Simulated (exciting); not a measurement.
# HfTe2 (P-3m1) in exciting: band structure with PBE

Aim: the band structure of HfTe2 with PBE.

Everything below comes from runs of exciting sodium. Logs are shortened: lines on timing, memory, paths and dates and some standing lists are left out, and cuts for length are marked.

### 1 The structure

The structure is trigonal, space group P-3m1 (No. 164). Conventional cell: a = 3.992 Å, b = 3.992 Å, c = 7.032 Å, α = 90.00°, β = 90.00°, γ = 120.00°. Hf (site symmetry -3m) has 6 Te at 2.89 Å as nearest neighbours. Te (site symmetry 3m) has 3 Hf at 2.89 Å as nearest neighbours.

The cell is a database's computed one.

### 2 Band structure, PBE

The input, input.xml:

```xml
<input>
  <title>HfTe2</title>
  <structure speciespath="./" tshift="false">
    <crystal scale="1">
      <basevect>7.544542867761 0.000000000000 0.000000000000</basevect>
      <basevect>-3.772271433975 6.533765783489 0.000000000000</basevect>
      <basevect>0.000000000000 0.000000000000 13.289239530931</basevect>
    </crystal>
    <species speciesfile="Hf.xml" rmt="2.3">
      <atom coord="0.000000000000 0.000000000000 0.000000000000"/>
    </species>
    <species speciesfile="Te.xml" rmt="2.3">
      <atom coord="0.666666666700 0.333333333300 0.752699350000"/>
      <atom coord="0.333333333300 0.666666666700 0.247300650000"/>
    </species>
  </structure>
  <groundstate do="fromscratch" ngridk="8 8 4" rgkmax="9" gmaxvr="14" lmaxapw="10" lmaxmat="10" lmaxvr="8" xctype="GGA_PBE" stype="Fermi Dirac" swidth="0.00183747" nempty="16" ValenceRelativity="iora*" epsengy="1e-05" epspot="1e-05" maxscl="60" outputlevel="high"/>
  <properties>
    <bandstructure>
      <plot1d>
        <path steps="80">
          <point coord="0 0 0" label="G"/>
          <point coord="0.5 0 0" label="M"/>
          <point coord="0.3333333333 0.3333333333 0" label="K"/>
          <point coord="0 0 0" label="G"/>
          <point coord="0 0 0.5" label="A"/>
          <point coord="0.5 0 0.5" label="L"/>
          <point coord="0.3333333333 0.3333333333 0.5" label="H"/>
          <point coord="0 0 0.5" label="A" breakafter="true"/>
          <point coord="0.5 0 0.5" label="L"/>
          <point coord="0.5 0 0" label="M" breakafter="true"/>
          <point coord="0.3333333333 0.3333333333 0" label="K"/>
          <point coord="0.3333333333 0.3333333333 0.5" label="H"/>
        </path>
      </plot1d>
    </bandstructure>
    <dos nwdos="300" winddos="-0.6 0.5" inttype="tetra" ngrdos="100" nsmdos="2" lmirep="true"/>
    <chargedensityplot>
      <plot3d>
        <box grid="20 20 36">
          <origin coord="0 0 0"/>
          <point coord="1 0 0"/>
          <point coord="0 1 0"/>
          <point coord="0 0 1"/>
        </box>
      </plot3d>
    </chargedensityplot>
    <elfplot>
      <plot3d>
        <box grid="20 20 36">
          <origin coord="0 0 0"/>
          <point coord="1 0 0"/>
          <point coord="0 1 0"/>
          <point coord="0 0 1"/>
        </box>
      </plot3d>
    </elfplot>
    <exccplot>
      <plot3d>
        <box grid="20 20 36">
          <origin coord="0 0 0"/>
          <point coord="1 0 0"/>
          <point coord="0 1 0"/>
          <point coord="0 0 1"/>
        </box>
      </plot3d>
    </exccplot>
  </properties>
</input>
```

Potentials or basis: all-electron LAPW+lo, shipped species files, valence relativity iora*.

The run is started by

```console
$ OMP_NUM_THREADS=1 exciting_smp
```

INFO.OUT:

```text
================================================================================
EXCITING SODIUM started
[... 10 lines left out ...]

 Lattice vectors (cartesian) :
      7.5445428678      0.0000000000      0.0000000000
     -3.7722714340      6.5337657835      0.0000000000
      0.0000000000      0.0000000000     13.2892395309

 Reciprocal lattice vectors (cartesian) :
      0.8328119301      0.4808241920     -0.0000000000
      0.0000000000      0.9616483840      0.0000000000
      0.0000000000     -0.0000000000      0.4728024724

 Unit cell volume                           :     655.0834418186
 Brillouin zone volume                      :       0.3786543784

 Species :    1 (Hf)
     parameters loaded from                 :    Hf.xml
     name                                   :    hafnium
     nuclear charge                         :     -72.00000000
     electronic charge                      :      72.00000000
     atomic mass                            :  325367.36570000
     muffin-tin radius                      :       2.30000000
     # of radial points in muffin-tin       :     450

     atomic positions (lattice) :
       1 :   0.00000000  0.00000000  0.00000000

 Species :    2 (Te)
     parameters loaded from                 :    Te.xml
     name                                   :    tellurium
     nuclear charge                         :     -52.00000000
     electronic charge                      :      52.00000000
     atomic mass                            :  232600.57070000
     muffin-tin radius                      :       2.30000000
     # of radial points in muffin-tin       :     400

     atomic positions (lattice) :
       1 :   0.66666667  0.33333333  0.75269935
       2 :   0.33333333  0.66666667  0.24730065

 Total number of atoms per unit cell        :       3

 Spin treatment                             :    spin-unpolarised

 Number of Bravais lattice symmetries       :      24
 Number of crystal symmetries               :      12

 k-point grid                               :       8    8    4
 Total number of k-points                   :      35
 k-point set is reduced with crystal symmetries

 R^MT_min * |G+k|_max (rgkmax)              :       9.00000000
 Species with R^MT_min                      :       1 (Hf)
 Maximum |G+k| for APW functions            :       3.91304348
 Maximum |G| for potential and density      :      14.00000000
 Polynomial order for pseudochg. density    :       9

 G-vector grid sizes                        :      36    36    60
 Total number of G-vectors                  :   30371

 Maximum angular momentum used for
     APW functions                          :      10
     computing H and O matrix elements      :      10
     potential and density                  :       8
     inner part of muffin-tin               :       2

 Total nuclear charge                       :    -176.00000000
 Total electronic charge                    :     176.00000000
 Total core charge                          :     118.00000000
 Total valence charge                       :      58.00000000

 Effective Wigner radius, r_s               :       0.96138745

 Number of empty states                     :      16
 Total number of valence states             :      46

 Maximum Hamiltonian size                   :     732
 Maximum number of plane-waves              :     677
 Total number of local-orbitals             :      55

 Exchange-correlation type                  :      20
[... 13 lines left out ...]
* Groundstate module started                                                   *
********************************************************************************
 Output level for this task is set to high

++++++++++++++++++++++++++++++++++++++++++++++++++++++++++++++++++++++++++++++++
[... 5 lines left out ...]
+ SCF iteration number :    1                                                  +
++++++++++++++++++++++++++++++++++++++++++++++++++++++++++++++++++++++++++++++++
 Total energy                               :    -28681.77122774
 _______________________________________________________________
 Fermi energy                               :         0.22055757
 Kinetic energy                             :     31273.07388985
 Coulomb energy                             :    -59292.70154959
 Exchange energy                            :      -652.19013439
 Correlation energy                         :        -9.95343361
 Sum of eigenvalues                         :    -17496.30199606
 Effective potential energy                 :    -48769.37588592
 Coulomb potential energy                   :    -47904.18244196
 xc potential energy                        :      -865.19344396
 Hartree energy                             :      9474.85416129
 Electron-nuclear energy                    :    -66853.89076453
 Nuclear-nuclear energy                     :     -1913.66494634
 Madelung energy                            :    -35340.61032861
 Core-electron kinetic energy               :         0.00000000
[... 645 lines left out ...]
 Electron charges :
     core                                   :       118.00000000
     core leakage                           :         0.00427841
     valence                                :        58.00000000
     interstitial                           :         8.80696314
     charge in muffin-tin spheres :
                  atom     1    Hf          :        69.03607771
                  atom     2    Te          :        49.07847958
                  atom     3    Te          :        49.07847958
     total charge in muffin-tins            :       167.19303686
     total charge                           :       176.00000000

 RMS change in effective potential (target) :  0.691391E-07  ( 0.100000E-04)
 Absolute change in total energy   (target) :  0.461603E-05  ( 0.100000E-04)
 Charge distance                   (target) :  0.184768E-08  ( 0.100000E-04)

++++++++++++++++++++++++++++++++++++++++++++++++++++++++++++++++++++++++++++++++
| Convergency criteria checked for the last 2 iterations                       +
| Convergence targets achieved. Performing final SCF iteration                 +
++++++++++++++++++++++++++++++++++++++++++++++++++++++++++++++++++++++++++++++++
 Total energy                               :    -28691.74186252
 _______________________________________________________________
 Fermi energy                               :         0.21566917
 Kinetic energy                             :     31264.53475203
 Coulomb energy                             :    -59294.00326048
 Exchange energy                            :      -652.31624368
 Correlation energy                         :        -9.95711039
 Sum of eigenvalues                         :    -17498.86189685
 Effective potential energy                 :    -48763.39664889
 Coulomb potential energy                   :    -47898.03081137
 xc potential energy                        :      -865.36583751
 Hartree energy                             :      9482.30750276
 Electron-nuclear energy                    :    -66862.64581690
 Nuclear-nuclear energy                     :     -1913.66494634
 Madelung energy                            :    -35344.98785479
 Core-electron kinetic energy               :         0.00000000

 DOS at Fermi energy (states/Ha/cell)       :        20.11816159

 Electron charges :
     core                                   :       118.00000000
     core leakage                           :         0.00427841
     valence                                :        58.00000000
     interstitial                           :         8.80696310
     charge in muffin-tin spheres :
                  atom     1    Hf          :        69.03607775
                  atom     2    Te          :        49.07847958
                  atom     3    Te          :        49.07847958
     total charge in muffin-tins            :       167.19303690
     total charge                           :       176.00000000

++++++++++++++++++++++++++++++++++++++++++++++++++++++++++++++++++++++++++++++++
[... 9 lines left out ...]
| EXCITING SODIUM stopped                                                      =
================================================================================
```

EVALCORE.OUT:

```text
Species :    1 (Hf), atom :    1
 n =  1, l =  0, k =  1 :   -2395.778700
 n =  2, l =  0, k =  1 :   -409.1696203
 n =  2, l =  1, k =  1 :   -390.7354888
 n =  2, l =  1, k =  2 :   -346.9305575
 n =  3, l =  0, k =  1 :   -92.95466512
 n =  3, l =  1, k =  1 :   -84.79072720
 n =  3, l =  1, k =  2 :   -75.40248346
 n =  3, l =  2, k =  2 :   -61.60162977
 n =  3, l =  2, k =  3 :   -59.55428390
 n =  4, l =  0, k =  1 :   -18.44314163
 n =  4, l =  1, k =  1 :   -15.09933427
 n =  4, l =  1, k =  2 :   -12.95107750
 n =  4, l =  2, k =  2 :   -7.460196654
 n =  4, l =  2, k =  3 :   -7.066792639

Species :    2 (Te), atom :    1
 n =  1, l =  0, k =  1 :   -1161.129163
 n =  2, l =  0, k =  1 :   -177.6571008
 n =  2, l =  1, k =  1 :   -166.4199542
 n =  2, l =  1, k =  2 :   -156.3324288
 n =  3, l =  0, k =  1 :   -35.02838488
 n =  3, l =  1, k =  1 :   -30.40953468
 n =  3, l =  1, k =  2 :   -28.52932888
 n =  3, l =  2, k =  2 :   -20.38536748
 n =  3, l =  2, k =  3 :   -19.99221148
 n =  4, l =  0, k =  1 :   -5.626732815
 n =  4, l =  1, k =  1 :   -4.039745078
 n =  4, l =  1, k =  2 :   -3.682935627

Species :    2 (Te), atom :    2
 n =  1, l =  0, k =  1 :   -1161.129163
 n =  2, l =  0, k =  1 :   -177.6571008
 n =  2, l =  1, k =  1 :   -166.4199542
 n =  2, l =  1, k =  2 :   -156.3324288
 n =  3, l =  0, k =  1 :   -35.02838488
 n =  3, l =  1, k =  1 :   -30.40953468
 n =  3, l =  1, k =  2 :   -28.52932888
 n =  3, l =  2, k =  2 :   -20.38536748
 n =  3, l =  2, k =  3 :   -19.99221148
 n =  4, l =  0, k =  1 :   -5.626732815
 n =  4, l =  1, k =  1 :   -4.039745078
 n =  4, l =  1, k =  2 :   -3.682935627
```

It took 13 min on 1 thread of Arm Neoverse V1, shared host; peak memory 0.2 GiB.

What came out:

```
Free energy                                       : -780742.0759 eV
Band gap on the k mesh                            : none (metal or under the smearing width)
All electrons inside the program's atomic spheres : Hf 69.04; Te 49.08 (radii Hf 2.3, Te 2.3 bohr)
```

Levels at the corners of the path, in eV from the Fermi level:
```csv
point,band 25,band 26,band 27,band 28,band 29,band 30,band 31,band 32,band 33,band 34
Γ,-2.21,-2.21,-0.24,0.29,0.29,0.85,0.87,0.87,3.98,3.98
M,-3.46,-2.62,-2.34,-2.22,-1.28,0.11,2.32,2.33,3.41,4.59
K,-3.61,-3.61,-2.36,-2.36,-2.30,1.38,2.30,2.30,3.49,3.49
Γ,-2.21,-2.21,-0.24,0.29,0.29,0.85,0.87,0.87,3.98,3.98
A,-2.20,-2.17,-2.17,0.16,0.16,0.86,0.86,1.32,4.30,4.30
L,-3.91,-2.59,-2.34,-1.35,-1.06,-0.08,2.32,2.34,3.77,3.94
H,-3.79,-3.79,-2.72,-2.02,-2.02,1.47,1.83,1.83,4.21,4.21
A,-2.20,-2.17,-2.17,0.16,0.16,0.86,0.86,1.32,4.30,4.30
L,-3.91,-2.59,-2.34,-1.35,-1.06,-0.08,2.32,2.34,3.77,3.94
M,-3.46,-2.62,-2.34,-2.22,-1.28,0.11,2.32,2.33,3.41,4.59
K,-3.61,-3.61,-2.36,-2.36,-2.30,1.38,2.30,2.30,3.49,3.49
H,-3.79,-3.79,-2.72,-2.02,-2.02,1.47,1.83,1.83,4.21,4.21
```

States per cell in windows of 1 eV (zero at the Fermi level; states under -8 eV left out):
| from (eV) | total | Hf1 d | Te2 p | Te3 p | Hf1 s | Te2 d | Te3 d |
| --- | --- | --- | --- | --- | --- | --- | --- |
| -8.0 | 0.00 | 0.00 | 0.00 | 0.00 | 0.00 | 0.00 | 0.00 |
| -7.0 | 0.00 | 0.00 | 0.00 | 0.00 | 0.00 | 0.00 | 0.00 |
| -6.0 | 0.08 | 0.00 | 0.01 | 0.01 | 0.00 | 0.00 | 0.00 |
| -5.0 | 1.67 | 0.06 | 0.20 | 0.20 | 0.09 | 0.00 | 0.00 |
| -4.0 | 2.43 | 0.15 | 0.33 | 0.33 | 0.02 | 0.00 | 0.00 |
| -3.0 | 4.21 | 0.53 | 0.64 | 0.64 | 0.01 | 0.01 | 0.01 |
| -2.0 | 2.75 | 0.19 | 0.49 | 0.49 | 0.01 | 0.01 | 0.01 |
| -1.0 | 0.76 | 0.07 | 0.14 | 0.14 | 0.00 | 0.00 | 0.00 |
| 0.0 | 1.53 | 0.59 | 0.06 | 0.06 | 0.01 | 0.01 | 0.01 |
| 1.0 | 1.95 | 0.83 | 0.10 | 0.10 | 0.01 | 0.01 | 0.01 |
| 2.0 | 2.32 | 1.24 | 0.06 | 0.06 | 0.03 | 0.01 | 0.01 |
| 3.0 | 2.80 | 0.99 | 0.13 | 0.13 | 0.04 | 0.05 | 0.05 |
| 4.0 | 2.07 | 0.54 | 0.11 | 0.11 | 0.06 | 0.04 | 0.04 |
| 5.0 | 2.34 | 0.28 | 0.13 | 0.13 | 0.10 | 0.05 | 0.05 |
| 6.0 | 2.36 | 0.17 | 0.10 | 0.10 | 0.03 | 0.07 | 0.07 |
| 7.0 | 2.56 | 0.16 | 0.10 | 0.10 | 0.02 | 0.09 | 0.09 |

Caveat: the log's total energy holds no entropy term; the free energy is that total less TS from the occupations; the tetrahedron DOS on this energy grid can lose part of the weight of narrow d or f bands; spin-orbit coupling is left out, which moves the levels of the heavy elements.
